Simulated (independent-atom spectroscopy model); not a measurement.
## BaRuO₃: X-ray fluorescence

Material: BaRuO₃, density 6.902 g/cm³ (from a cell in the Crystallography Open Database). Simulated primary fluorescence of a thick homogeneous sample (Sherman equation, xraylib cascade cross sections); no secondary enhancement or detector response. Only a fixed set of main lines is modelled (Kα, Kβ; from Sc Lℓ, Lη, Lα, Lβ1-4,6,15, Lγ1-3; from Gd Mα and Mβ, which are rough), and Siegbahn partners within 80 eV are merged at their weighted mean. Lines under 1 keV or 0.3 % are left out.

Input settings:

```yaml
task: "xrf"
elements: ["Ba", "Ru", "O"]
counts: [1, 1, 3]
density: 6.902   # g/cm^3
photon_energy: 15.0   # keV
incidence_angle: 45   # deg
take_off_angle: 45   # deg
```

Conditions: 15 keV photons, incidence 45°, take-off 45° from the surface.

```csv
energy (keV),assignment,relative intensity,depth (μm)
2.253,Ru Lℓ,0.33,0.82
2.558,"Ru Lα1,2",12.0,1.1
2.683,Ru Lβ1,4.8,1.2
2.755,"Ru Lβ3,4",2.6,1.3
2.836,"Ru Lβ2,15",0.84,1.4
3.181,"Ru Lγ2,3",0.33,0.99
3.954,Ba Lℓ,2.9,1.5
4.331,Ba Lη,1.5,1.9
4.465,"Ba Lα1,2",100.0,2.1
4.827,Ba Lβ1,69.4,2.5
4.897,"Ba Lβ3,4",37.7,2.5
4.994,Ba Lβ6,1.1,2.7
5.157,"Ba Lβ2,15",22.0,2.9
5.531,Ba Lγ1,9.9,2.2
5.804,"Ba Lγ2,3",6.9,2.0
```

The depth is the 1/e sampling depth of each line in this geometry.

Task: How do the shares of the listed intensity compare with the atomic fractions?

Result: Ba: 92.3 % of the intensity, 20.0 % of the atoms; Ru: 7.7 % of the intensity, 20.0 % of the atoms. Excitation, fluorescence yield and absorption in the matrix differ from line to line. No peak is listed for O (not excited, outside the range or under the cut).
